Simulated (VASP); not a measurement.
# Ga2S3 (Cc) in VASP: a series of runs, part 2 of 2

VASP 6.6.1.

## (4) Relaxation of cell and atoms, PBEsol

Contents of INCAR:

```
PREC = Accurate
ENCUT = 600
EDIFF = 1E-6
ISMEAR = 0
SIGMA = 0.03
LREAL = F
LASPH = T
NELM = 80
ALGO = Normal
ISIF = 3
LWAVE = F
LCHARG = F
GGA = PS
IBRION = 2
NSW = 90
EDIFFG = -0.01
KPAR = 4
```

Contents of KPOINTS:

```
regular mesh
0
Gamma
  6 6 6
```

Contents of POSCAR:

```
Ga2S3
1.0
    5.5535000000     -3.1975000000      0.0000000000
    5.5535000000      3.1975000000      0.0000000000
   -3.6339226554      0.0000000000      6.0074160114
Ga S
4 6
Direct
    0.6397900000      0.4444700000      0.1251200000
    0.4444700000      0.6397900000      0.6251200000
    0.2682000000      0.1323200000      0.1155900000
    0.1323200000      0.2682000000      0.6155900000
    0.9089000000      0.0811000000      0.9838000000
    0.0811000000      0.9089000000      0.4838000000
    0.4303000000      0.2453000000      0.4999000000
    0.2453000000      0.4303000000      0.9999000000
    0.5901000000      0.7581000000      0.0084000000
    0.7581000000      0.5901000000      0.5084000000
```

Potentials or basis: VASP PAW PBE potentials, release 64 (Ga_d, S).

Launch:

```console
$ cat potpaw_PBE.64/Ga_d/POTCAR potpaw_PBE.64/S/POTCAR > POTCAR
$ mpirun -np 4 vasp_std > vasp.out
```

OUTCAR:

```text
PREC = Accurate
   ENCUT = 600
   EDIFF = 1E-6
   ISMEAR = 0
   LREAL = F
   LASPH = T
   NELM = 80
   ISIF = 3
   GGA = PS
   IBRION = 2
   NSW = 90
   EDIFFG = -0.01

 ion  position               nearest neighbor table
   1  0.640  0.444  0.125-   5 2.19  10 2.31   8 2.31   9 2.33
   2  0.444  0.640  0.625-   6 2.19   9 2.31   7 2.31  10 2.33
   3  0.268  0.132  0.116-   5 2.20   8 2.31   7 2.32   9 2.32
   4  0.132  0.268  0.616-   6 2.20   7 2.31   8 2.32  10 2.32
   5  0.909  0.081  0.984-   1 2.19   3 2.20
   6  0.081  0.909  0.484-   2 2.19   4 2.20
   7  0.430  0.245  0.500-   4 2.31   2 2.31   3 2.32
   8  0.245  0.430  1.000-   3 2.31   1 2.31   4 2.32
   9  0.590  0.758  0.008-   2 2.31   3 2.32   1 2.33
  10  0.758  0.590  0.508-   1 2.31   4 2.32   2 2.33

  LATTYP: Found a base centered monoclinic cell.
 ALAT       =    11.1070000000
 B/A-ratio  =     0.5757630323
 C/A-ratio  =     0.6321238858
 COS(beta)  =    -0.5175790707

  Lattice vectors:

 A1 = (   5.5535000000,  -3.1975000000,   0.0000000000)
 A2 = (   5.5535000000,   3.1975000000,   0.0000000000)
 A3 = (  -3.6339226554,   0.0000000000,   6.0074160114)

Analysis of symmetry for initial positions (statically):
=====================================================================
 Subroutine PRICEL returns:
 Original cell was already a primitive cell.

 Routine SETGRP: Setting up the symmetry group for a
 base centered monoclinic supercell.

 Subroutine GETGRP returns: Found  2 space group operations
 (whereof  1 operations were pure point group operations)
 out of a pool of  4 trial point group operations.

The static configuration has the point symmetry C_1 .
 The point group associated with its full space group is C_1h.

[... 170 lines left out ...]

 number of electron      88.0000013 magnetization

 Free energy of the ion-electron system (eV)
  ---------------------------------------------------
  ext. energy  EPLUGINS =         0.00000000
  ---------------------------------------------------
  free energy    TOTEN  =       -46.48968803 eV

  energy without entropy =      -46.48968803  energy(sigma->0) =      -46.48968803

------------------------ aborting loop because EDIFF is reached ----------------------------------------

  FORCE on cell =-STRESS in cart. coord.  units (eV):
  Direction    XX          YY          ZZ          XY          YZ          ZX
  --------------------------------------------------------------------------------------
  -------------------------------------------------------------------------------------
  Total        0.4068666      0.6693876      0.4425643      0.0000000      0.0000000      0.2674867
  in kB        3.0553963      5.0268189      3.3234711      0.0000000      0.0000000      2.0087122
  external PRESSURE =       3.8018954 kB  Pullay stress =       0.0000000 kB
[... 113 lines left out ...]
  FREE ENERGIE OF THE ION-ELECTRON SYSTEM (eV)
  ---------------------------------------------------
  free  energy   TOTEN  =       -46.4930604593 eV

  energy  without entropy=      -46.4930604593  energy(sigma->0) =      -46.49306046

[... ionic steps 4 to 18 ...]

--------------------------------------- Ionic step       19  -------------------------------------------

 number of electron      88.0000017 magnetization

------------------------ aborting loop because EDIFF is reached ----------------------------------------
[... 83 lines left out ...]
--------------------------------------- Ionic step       21  -------------------------------------------

 number of electron      88.0000017 magnetization

 Free energy of the ion-electron system (eV)
  ---------------------------------------------------
  ext. energy  EPLUGINS =         0.00000000
  ---------------------------------------------------
  free energy    TOTEN  =       -46.49640220 eV

  energy without entropy =      -46.49640220  energy(sigma->0) =      -46.49640220

 E-fermi :   3.7278     XC(G=0):  -9.6830

 val. band max:        3.5589670559   @ k =   0.0000   0.0000   0.0000
 cond. band min:       5.3520940538   @ k =   0.0000   0.0000   0.0000
 fundamental gap:      1.7931269980
 Fermi energy:         3.7278229735

 k-point     1 :       0.0000    0.0000    0.0000
  band No.  band energies     occupation
      1     -11.4462      2.00000
      2     -11.4167      2.00000
      3     -11.4148      2.00000
      4     -11.3729      2.00000
      5     -11.3224      2.00000
      6     -11.1624      2.00000
[... 1309 lines left out ...]
     51       8.2699      0.00000
     52       8.4605      0.00000

 [... further k-points ...]

------------------------ aborting loop because EDIFF is reached ----------------------------------------

  FORCE on cell =-STRESS in cart. coord.  units (eV):
  Direction    XX          YY          ZZ          XY          YZ          ZX
  --------------------------------------------------------------------------------------
  -------------------------------------------------------------------------------------
  Total        0.0366567      0.0675338      0.0250568      0.0000000      0.0000000      0.0154902
  in kB        0.2760611      0.5085962      0.1887029      0.0000000      0.0000000      0.1166568
  external PRESSURE =       0.3244534 kB  Pullay stress =       0.0000000 kB
[... 25 lines left out ...]
  FREE ENERGIE OF THE ION-ELECTRON SYSTEM (eV)
  ---------------------------------------------------
  free  energy   TOTEN  =       -46.4964021977 eV

  energy  without entropy=      -46.4964021977  energy(sigma->0) =      -46.49640220

 reached required accuracy - stopping structural energy minimisation
```

CONTCAR:

```text
Ga2S3
   1.00000000000000
     5.5550215899583044   -3.1920269489244864    0.0115856305549887
     5.5550215899583044    3.1920269489244864    0.0115856305549887
    -3.6223563637769138    0.0000000000000000    5.9914075857673446
  Ga              S
     4     6
Direct
     0.6385602744747719    0.4438821126578730    0.1248969937199812
     0.4438821126578730    0.6385602744747719    0.6248969937199811
     0.2675400353346400    0.1329895288916077    0.1155429116429566
     0.1329895288916077    0.2675400353346400    0.6155429116429567
     0.9087340830443671    0.0794227862268174    0.9810001046431777
     0.0794227862268174    0.9087340830443671    0.4810001046431775
     0.4346822881323270    0.2420365166143102    0.5016690669951747
     0.2420365166143102    0.4346822881323270    0.0016690669951748
     0.5925081211277723    0.7582242534955178    0.0097009229987107
     0.7582242534955178    0.5925081211277723    0.5097009229987106

  0.00000000E+00  0.00000000E+00  0.00000000E+00
  0.00000000E+00  0.00000000E+00  0.00000000E+00
  0.00000000E+00  0.00000000E+00  0.00000000E+00
  0.00000000E+00  0.00000000E+00  0.00000000E+00
  0.00000000E+00  0.00000000E+00  0.00000000E+00
  0.00000000E+00  0.00000000E+00  0.00000000E+00
  0.00000000E+00  0.00000000E+00  0.00000000E+00
  0.00000000E+00  0.00000000E+00  0.00000000E+00
  0.00000000E+00  0.00000000E+00  0.00000000E+00
  0.00000000E+00  0.00000000E+00  0.00000000E+00
```

Run time: 32 min. Hardware: 4 MPI ranks of Intel Xeon 6975P-C (Granite Rapids), shared host; peak memory 0.88 GiB.

What came out:

| Property | Result |
| --- | --- |
| Free energy | -46.4964 eV |
| Relaxed volume | 21.27 Å³/atom |
| Relaxed cell | a = 6.407 Å, b = 6.407 Å, c = 7.001 Å, α = 116.55°, β = 116.55°, γ = 59.76° |
| Space group after relaxing (to 0.05 Å) | Cc (No. 9) |
| Energy gained by relaxing | 0.7 meV/atom |
| Ionic steps | 21 |
| Pressure after relaxing | 0.0 GPa |
| Largest force after relaxing | 0.008 eV/Å |
| Band gap on the k mesh | 1.79 eV, direct |

Forces on the atoms (eV/Å):
```
Ga  -0.001  0.004 -0.001
Ga  -0.001 -0.004 -0.001
Ga   0.002  0.002  0.008
Ga   0.002 -0.002  0.008
S    0.001  0.006 -0.003
S    0.001 -0.006 -0.003
S   -0.002 -0.002 -0.001
S   -0.002  0.002 -0.001
S    0.000 -0.003 -0.002
S    0.000  0.003 -0.002
```

The path:
```
step  energy change (eV)  largest force (eV/Å)  pressure (GPa)  volume (Å³)
   1              0.0000                0.1315            0.38       213.35
   2             -0.0029                0.0594           -0.36       214.92
   3             -0.0034                0.0569           -0.15       214.50
   4             -0.0046                0.0439           -0.10       214.16
   5             -0.0052                0.0376           -0.05       213.86
   6             -0.0049                0.0895            0.05       213.27
   7             -0.0053                0.0484           -0.04       213.68
   8             -0.0060                0.0283            0.02       213.21
   9             -0.0060                0.0292            0.03       213.19
  10             -0.0063                0.0165           -0.04       213.21
  11             -0.0064                0.0207           -0.07       213.21
  12             -0.0064                0.0324           -0.14       213.23
  13             -0.0064                0.0254           -0.10       213.22
  14             -0.0066                0.0188           -0.03       213.01
  15             -0.0067                0.0200           -0.01       212.92
  16             -0.0067                0.0206            0.04       212.72
  17             -0.0067                0.0232           -0.02       212.84
  18             -0.0067                0.0202            0.02       212.78
  19             -0.0067                0.0249            0.00       212.80
  20             -0.0067                0.0198           -0.01       212.79
  21             -0.0067                0.0084            0.03       212.74
```

Final structure:
```
Ga S
1.0
     5.55502   -3.19203    0.01159
     5.55502    3.19203    0.01159
    -3.62236    0.00000    5.99141
Ga S
4 6
Direct
  0.63856 0.44388 0.12490
  0.44388 0.63856 0.62490
  0.26754 0.13299 0.11554
  0.13299 0.26754 0.61554
  0.90873 0.07942 0.98100
  0.07942 0.90873 0.48100
  0.43468 0.24204 0.50167
  0.24204 0.43468 0.00167
  0.59251 0.75822 0.00970
  0.75822 0.59251 0.50970
```

Caveat: the PAW data sets were made with another functional, which shifts forces and pressure a little. PBEsol gaps usually lie below the measured ones, often by a third to a half.
